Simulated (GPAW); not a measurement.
# Sn2Ir (Fm-3m) in GPAW: convergence with k mesh

Aim: find how far k mesh must go before the results for Sn2Ir settle, at PBEsol. This setting moves, with any that are tied to it; all else stays.

Program: GPAW 26.7.0. These are calculated values, not measurements. Logs are shortened: lines on timing, memory, paths and dates and some standing lists are left out, and cuts for length are marked. The log counts tension as positive stress, the text compression.

### Step 1. The structure

Symmetry: Fm-3m, No. 225, cubic system. Conventional cell: a = 6.338 Å, b = 6.338 Å, c = 6.338 Å, α = 90.00°, β = 90.00°, γ = 90.00°. Around Ir (site symmetry m-3m) lie 8 Sn at 2.74 Å. Sn (site symmetry -43m) is surrounded by 4 Ir at 2.74 Å.

### Step 2. With k mesh 2 × 2 × 2

The input, run.py:

```python
import json
import numpy as np
import spglib
from ase import Atoms
from ase.dft.bandgap import bandgap
from ase.io import read, write
from ase.units import GPa
from gpaw import GPAW, PW, setup_paths

setup_paths.insert(0, '.')

atoms = read('Sn2Ir.cif')
cell, positions, numbers = spglib.find_primitive(
    (atoms.cell[:], atoms.get_scaled_positions(), atoms.numbers), symprec=1e-4)
atoms = Atoms(numbers, cell=cell, scaled_positions=positions, pbc=True)

calc = GPAW(mode=PW(450),
            xc='PBEsol',
            kpts={'size': (2, 2, 2), 'gamma': True},
            occupations={'name': 'fermi-dirac', 'width': 0.05},
            nbands=36,
            convergence={'density': 1e-05, 'energy': 1e-05},
            maxiter=150,
            txt='gpaw.txt')
atoms.calc = calc
energy = atoms.get_potential_energy()
forces = atoms.get_forces()
stress = atoms.get_stress()
calc.write('gs.gpw')
write('result.traj', atoms)
print(f'Energy: {energy:.6f} eV')
print('Forces (eV/A):')
print(forces.round(4))
print('Stress (GPa):', (stress / GPa).round(3))
print('Fermi level:', round(calc.get_fermi_level(), 4), 'eV')
print(f'Gap: {bandgap(calc)[0]:.4f} eV, direct: {bandgap(calc, direct=True)[0]:.4f} eV')

size = (4, 4, 4)
dense = calc.fixed_density(kpts={'size': size, 'gamma': True}, update_fermi_level=True,
                           convergence={'bands': 'CBM+2.0', 'eigenstates': 1e-7}, txt='dense.txt')
ef = dense.get_fermi_level()
index = np.round(dense.get_bz_k_points() * size).astype(int) % size
recip = 2 * np.pi * atoms.cell.reciprocal()
sheets = []
for s, e_kn in enumerate(dense.eigenvalues()):
    for n in range(e_kn.shape[1] - 2):
        if e_kn[:, n].min() < ef < e_kn[:, n].max():
            e = np.empty(size)
            e[tuple(index.T)] = e_kn[dense.get_bz_to_ibz_map(), n] - ef
            de = np.array([(np.roll(e, -1, c) - np.roll(e, 1, c)) * size[c] / 2 for c in range(3)])
            v = np.linalg.norm(np.einsum('vc,cxyz->vxyz', np.linalg.inv(recip), de), axis=0)
            w = np.exp(-(e / 0.1)**2) / (0.1 * np.pi**0.5)
            sheets.append({'spin': s, 'band': n, 'filled': (e < 0).mean(), 'dos': w.mean(), 'bottom': e.min(), 'top': e.max(),
                           'velocity': (w * v).sum() / w.sum() * 1.519267e5, 'slice': e[:, :, 0].round(3).tolist()})
            print(f'spin {s} band {n}: filled share {sheets[-1]["filled"]:.3f}, from {e.min():.3f} to {e.max():.3f} eV,',
                  f'{w.mean():.3f} states/eV, mean velocity {sheets[-1]["velocity"]:.3e} m/s')
print('Fermi level on the dense mesh:', round(ef, 4), 'eV,', len(sheets), 'sheets')
json.dump({'ef': ef, 'sheets': sheets}, open('fermi.json', 'w'))
```

The input, Sn2Ir.cif:

```cif
data_Sn2Ir
_cell_length_a 6.33800000
_cell_length_b 6.33800000
_cell_length_c 6.33800000
_cell_angle_alpha 90.00000000
_cell_angle_beta 90.00000000
_cell_angle_gamma 90.00000000
_space_group_name_H-M_alt 'Fm-3m'
_space_group_name_Hall '-F 4 2 3'
_space_group_IT_number 225
loop_
_space_group_symop_operation_xyz
'x,y,z'
'-x,-y,-z'
'-y,x,z'
'y,-x,-z'
'-x,-y,z'
'x,y,-z'
'y,-x,z'
'-y,x,-z'
'x,-y,-z'
'-x,y,z'
'-y,-x,-z'
'y,x,z'
'-x,y,-z'
'x,-y,z'
'y,x,-z'
'-y,-x,z'
'z,x,y'
'-z,-x,-y'
'z,-y,x'
'-z,y,-x'
'z,-x,-y'
'-z,x,y'
'z,y,-x'
'-z,-y,x'
'-z,x,-y'
'z,-x,y'
'-z,-y,-x'
'z,y,x'
'-z,-x,y'
'z,x,-y'
'-z,y,x'
'z,-y,-x'
'y,z,x'
'-y,-z,-x'
'x,z,-y'
'-x,-z,y'
'-y,z,-x'
'y,-z,x'
'-x,z,y'
'x,-z,-y'
'-y,-z,x'
'y,z,-x'
'-x,-z,-y'
'x,z,y'
'y,-z,-x'
'-y,z,x'
'x,-z,y'
'-x,z,-y'
'x,y+1/2,z+1/2'
'-x,-y+1/2,-z+1/2'
[... 63 lines left out ...]
'-z+1/2,-x,-y+1/2'
'z+1/2,-y,x+1/2'
'-z+1/2,y,-x+1/2'
'z+1/2,-x,-y+1/2'
'-z+1/2,x,y+1/2'
'z+1/2,y,-x+1/2'
'-z+1/2,-y,x+1/2'
'-z+1/2,x,-y+1/2'
'z+1/2,-x,y+1/2'
'-z+1/2,-y,-x+1/2'
'z+1/2,y,x+1/2'
'-z+1/2,-x,y+1/2'
'z+1/2,x,-y+1/2'
'-z+1/2,y,x+1/2'
'z+1/2,-y,-x+1/2'
'y+1/2,z,x+1/2'
'-y+1/2,-z,-x+1/2'
'x+1/2,z,-y+1/2'
'-x+1/2,-z,y+1/2'
'-y+1/2,z,-x+1/2'
'y+1/2,-z,x+1/2'
'-x+1/2,z,y+1/2'
'x+1/2,-z,-y+1/2'
'-y+1/2,-z,x+1/2'
'y+1/2,z,-x+1/2'
'-x+1/2,-z,-y+1/2'
'x+1/2,z,y+1/2'
'y+1/2,-z,-x+1/2'
'-y+1/2,z,x+1/2'
'x+1/2,-z,y+1/2'
'-x+1/2,z,-y+1/2'
'x+1/2,y+1/2,z'
'-x+1/2,-y+1/2,-z'
'-y+1/2,x+1/2,z'
'y+1/2,-x+1/2,-z'
'-x+1/2,-y+1/2,z'
'x+1/2,y+1/2,-z'
'y+1/2,-x+1/2,z'
'-y+1/2,x+1/2,-z'
'x+1/2,-y+1/2,-z'
'-x+1/2,y+1/2,z'
'-y+1/2,-x+1/2,-z'
'y+1/2,x+1/2,z'
'-x+1/2,y+1/2,-z'
'x+1/2,-y+1/2,z'
'y+1/2,x+1/2,-z'
'-y+1/2,-x+1/2,z'
'z+1/2,x+1/2,y'
'-z+1/2,-x+1/2,-y'
'z+1/2,-y+1/2,x'
'-z+1/2,y+1/2,-x'
'z+1/2,-x+1/2,-y'
'-z+1/2,x+1/2,y'
'z+1/2,y+1/2,-x'
'-z+1/2,-y+1/2,x'
'-z+1/2,x+1/2,-y'
'z+1/2,-x+1/2,y'
'-z+1/2,-y+1/2,-x'
'z+1/2,y+1/2,x'
'-z+1/2,-x+1/2,y'
'z+1/2,x+1/2,-y'
'-z+1/2,y+1/2,x'
'z+1/2,-y+1/2,-x'
'y+1/2,z+1/2,x'
'-y+1/2,-z+1/2,-x'
'x+1/2,z+1/2,-y'
'-x+1/2,-z+1/2,y'
'-y+1/2,z+1/2,-x'
'y+1/2,-z+1/2,x'
'-x+1/2,z+1/2,y'
'x+1/2,-z+1/2,-y'
'-y+1/2,-z+1/2,x'
'y+1/2,z+1/2,-x'
'-x+1/2,-z+1/2,-y'
'x+1/2,z+1/2,y'
'y+1/2,-z+1/2,-x'
'-y+1/2,z+1/2,x'
'x+1/2,-z+1/2,y'
'-x+1/2,z+1/2,-y'
loop_
_atom_site_label
_atom_site_type_symbol
_atom_site_symmetry_multiplicity
_atom_site_Wyckoff_symbol
_atom_site_fract_x
_atom_site_fract_y
_atom_site_fract_z
_atom_site_occupancy
Ir1 Ir 4 a 0.0000000000 0.0000000000 0.0000000000 1
Sn1 Sn 8 c 0.2500000000 0.2500000000 0.7500000000 1
```

Potentials or basis: PAW data sets generated in the run's folder for this functional, pw.

Launch:

```
> gpaw-setup -f PBEsol Ir Sn
> OMP_NUM_THREADS=1 python run.py
```

Run time: 20 s. Hardware: 1 thread of Arm Neoverse V1, shared host; peak memory 0.18 GiB.

Results:

```
Free energy            : -19.7632 eV
Pressure               : -4.3 GPa
Band gap on the k mesh : none (metal or under the smearing width)
```

### Step 3. With k mesh 3 × 3 × 3

run.py, as its differences from that of step 2:

```diff
@@ -18,3 +18,3 @@
             xc='PBEsol',
-            kpts={'size': (2, 2, 2), 'gamma': True},
+            kpts={'size': (3, 3, 3), 'gamma': True},
             occupations={'name': 'fermi-dirac', 'width': 0.05},
@@ -37,3 +37,3 @@
 
-size = (4, 4, 4)
+size = (6, 6, 6)
 dense = calc.fixed_density(kpts={'size': size, 'gamma': True}, update_fermi_level=True,
```

Sn2Ir.cif is that of step 2.

Potentials or basis: PAW data sets generated in the run's folder for this functional, pw.

Launch:

```
> gpaw-setup -f PBEsol Ir Sn
> OMP_NUM_THREADS=1 python run.py
```

Wall time 29 s (1 thread of Arm Neoverse V1, shared host); peak memory 0.19 GiB.

What came out:

| Property | Result |
| --- | --- |
| Free energy | -19.9610 eV |
| Pressure | -3.1 GPa |
| Band gap on the k mesh | none (metal or under the smearing width) |

### Step 4. With k mesh 4 × 4 × 4

run.py, as its differences from that of step 3:

```diff
@@ -18,3 +18,3 @@
             xc='PBEsol',
-            kpts={'size': (3, 3, 3), 'gamma': True},
+            kpts={'size': (4, 4, 4), 'gamma': True},
             occupations={'name': 'fermi-dirac', 'width': 0.05},
```

Sn2Ir.cif is that of step 3.

Launch:

```
> gpaw-setup -f PBEsol Ir Sn
> OMP_NUM_THREADS=1 python run.py
```

Run time: 34 s. Hardware: 1 thread of Arm Neoverse V1, shared host; peak memory 0.2 GiB.

The run converged. Its results:

```yaml
Free_energy: -20.0200 eV
Pressure: -3.1 GPa
Band_gap_on_the_k_mesh: none (metal or under the smearing width)
```

### Step 5. With k mesh 5 × 5 × 5

run.py, as its differences from that of step 4:

```diff
@@ -18,3 +18,3 @@
             xc='PBEsol',
-            kpts={'size': (4, 4, 4), 'gamma': True},
+            kpts={'size': (5, 5, 5), 'gamma': True},
             occupations={'name': 'fermi-dirac', 'width': 0.05},
@@ -37,3 +37,3 @@
 
-size = (6, 6, 6)
+size = (8, 8, 8)
 dense = calc.fixed_density(kpts={'size': size, 'gamma': True}, update_fermi_level=True,
```

Sn2Ir.cif is that of step 4.

Launch:

```
> gpaw-setup -f PBEsol Ir Sn
> OMP_NUM_THREADS=1 python run.py
```

Wall time 48 s (1 thread of Arm Neoverse V1, shared host); peak memory 0.21 GiB.

Results (log left out):

| Item | Value |
| --- | --- |
| Free energy | -20.0689 eV |
| Pressure | -1.5 GPa |
| Band gap on the k mesh | none (metal or under the smearing width) |

### Step 6. With k mesh 6 × 6 × 6

run.py, as its differences from that of step 5:

```diff
@@ -18,3 +18,3 @@
             xc='PBEsol',
-            kpts={'size': (5, 5, 5), 'gamma': True},
+            kpts={'size': (6, 6, 6), 'gamma': True},
             occupations={'name': 'fermi-dirac', 'width': 0.05},
@@ -37,3 +37,3 @@
 
-size = (8, 8, 8)
+size = (10, 10, 10)
 dense = calc.fixed_density(kpts={'size': size, 'gamma': True}, update_fermi_level=True,
```

Sn2Ir.cif is that of step 5.

Potentials or basis: PAW data sets generated in the run's folder for this functional, pw.

Launch:

```
> gpaw-setup -f PBEsol Ir Sn
> OMP_NUM_THREADS=1 python run.py
```

Run time: 71 s. Hardware: 1 thread of Arm Neoverse V1, shared host; peak memory 0.24 GiB.

It converged, with:

```
Free energy            : -20.0874 eV
Pressure               : -1.9 GPa
Band gap on the k mesh : none (metal or under the smearing width)
```

### Step 7. With k mesh 7 × 7 × 7

run.py, as its differences from that of step 6:

```diff
@@ -18,3 +18,3 @@
             xc='PBEsol',
-            kpts={'size': (6, 6, 6), 'gamma': True},
+            kpts={'size': (7, 7, 7), 'gamma': True},
             occupations={'name': 'fermi-dirac', 'width': 0.05},
@@ -37,3 +37,3 @@
 
-size = (10, 10, 10)
+size = (12, 12, 12)
 dense = calc.fixed_density(kpts={'size': size, 'gamma': True}, update_fermi_level=True,
```

Sn2Ir.cif is that of step 6.

Launch:

```
> gpaw-setup -f PBEsol Ir Sn
> OMP_NUM_THREADS=1 python run.py
```

It took 97 s on 1 thread of Arm Neoverse V1, shared host; peak memory 0.27 GiB.

It converged, with:

- Free energy: -20.0911 eV
- Pressure: -2.2 GPa
- Band gap on the k mesh: none (metal or under the smearing width)

(Part 1 of 2 ends here.)
